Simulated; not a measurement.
## A point defect in Ga2Se3

All numbers below come from DFT PBEsol, scalar-relativistic, plane waves, PAW. (420 eV cutoff, 2×2×2 k-mesh, Gaussian smearing of 0.01 eV, collinear spin)

Host crystal, relaxed:

```
CELL_PARAMETERS angstrom
-1.91349 5.75987 2.76977
1.91349 -5.75987 2.76977
1.91349 5.75987 -2.76977
ATOMIC_POSITIONS crystal
Ga 0.66995 0.00977 0.66017
Ga 0.34960 0.00977 0.33983
Se 0.38603 0.22993 0.15610
Se 0.07383 0.22993 0.84390
Se 0.77060 0.27060 0.50000
```

Supercell of 45 atoms, rows in host cell vectors: 0 3 3; -1 0 -1; -1 -3 -1. Atoms relax at the host's cell, keeping the symmetry that the supercell leaves at the site. The cell is small, so energies carry finite-size errors of tenths of an eV. The host's Kohn–Sham gap is 0.51 eV. Atoms are taken from and returned to the elements' standard states.

The starting moments were lost, and the run ended without a moment.

The defect is a foreign atom on a Se site at (0.386, 0.230, 0.156) of the host cell.

| charge | E_f at the valence band top (eV) | moment (μB) | largest move (Å) | atoms near the site |
| --- | --- | --- | --- | --- |
| 0 | 1.11 | 0.00 | 0.28 | 1 Ga at 2.61 Å, 2 Ga at 2.65 Å |

Problem. Which element is it? Judge by the nearest distance in charge 0 and covalent radii.
A. Br
B. Y
C. Ta
D. P
E. Sc

Solution. A. The nearest neighbour is Ga at 2.61 Å, and the summed covalent radii with Ga are 2.42 Å for Br, 2.29 Å for P, 2.92 Å for Sc, 2.92 Å for Ta, 3.12 Å for Y, so Br fits best. Bonds can miss such sums by a tenth of an ångström or more.

Cost: 5 of the runs behind this (inputs of 3 to 45 atoms) took 4.8 s to 7.7 min of wall time each (median 8 s), on 1 to 4 threads of Arm Neoverse V2 or Intel Xeon 6975P-C (Granite Rapids), where recorded. Of these: PBEsol single point, 48 s on 4 threads; PBEsol relaxation, 7.7 min on 4 threads. This isn't a like-for-like benchmark. Some machines were shared, and the program was a development build.
